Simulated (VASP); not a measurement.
Crystal: AgI.

```
CELL_PARAMETERS angstrom
4.47139 0.00000 0.00000
0.00000 4.47139 0.00000
0.00000 0.00000 6.64540
ATOMIC_POSITIONS crystal
I 0.50000 0.00000 0.27918
I 0.00000 0.50000 0.72082
Ag 0.50000 0.50000 0.00000
Ag 0.00000 0.00000 0.00000
```

Measurements of this composition are mostly on another form, of space group No. 229.

* Program: VASP 6.6.1
* Task: single point
* Functional: PBE
* Potentials or basis: VASP PAW PBE potentials, release 64 (I, Ag)
* Cutoff: 520 eV
* k mesh: 6 × 6 × 4
* Occupations: fermi-dirac, width 0.05 eV
* Spin: no spin polarisation

On this cell: pressure 0.6 GPa; largest force 0.003 eV/Å; band gap on the k mesh 1.48 eV, direct.

The same run follows on a disturbed copy (atoms moved at random, drawn with an rms of 0.05 Å):

```
CELL_PARAMETERS angstrom
4.47139 0.00000 0.00000
0.00000 4.47139 0.00000
0.00000 0.00000 6.64540
ATOMIC_POSITIONS crystal
I 0.50001 0.99898 0.27939
I 0.00159 0.48939 0.71875
Ag 0.49131 0.50403 0.99403
Ag 0.98981 0.00081 0.99799
```

Q: What does the disturbed cell give?

A: The energy moves by +1.3 meV/atom; pressure 0.5 GPa; largest force 0.101 eV/Å; band gap on the k mesh 1.47 eV, direct.

Forces in eV/Å, atoms in the order of the input:
```
I   -0.033 -0.013 -0.095
I   -0.048  0.069 -0.027
Ag   0.048  0.003  0.085
Ag   0.033 -0.058  0.037
```

Stress tensor (GPa, compression positive):
```
 0.65  0.02  0.03
 0.02  0.47 -0.15
 0.03 -0.15  0.48
```

Caveats: spin-orbit coupling is left out, which moves the levels of the heavy elements; this functional lacks dispersion, which binds the layers, so the pressure and a relaxed spacing across them are unreliable (some runs).

Run times: of two timed runs behind this (PBE single point; inputs of 4 atoms), the shorter took 56 s of wall time and the longer 2.7 min, on one MPI rank of Intel Xeon Platinum 8488C (Sapphire Rapids). Launch command: `mpirun -np 1 vasp_std > vasp.out`. The hosts were shared with other jobs.
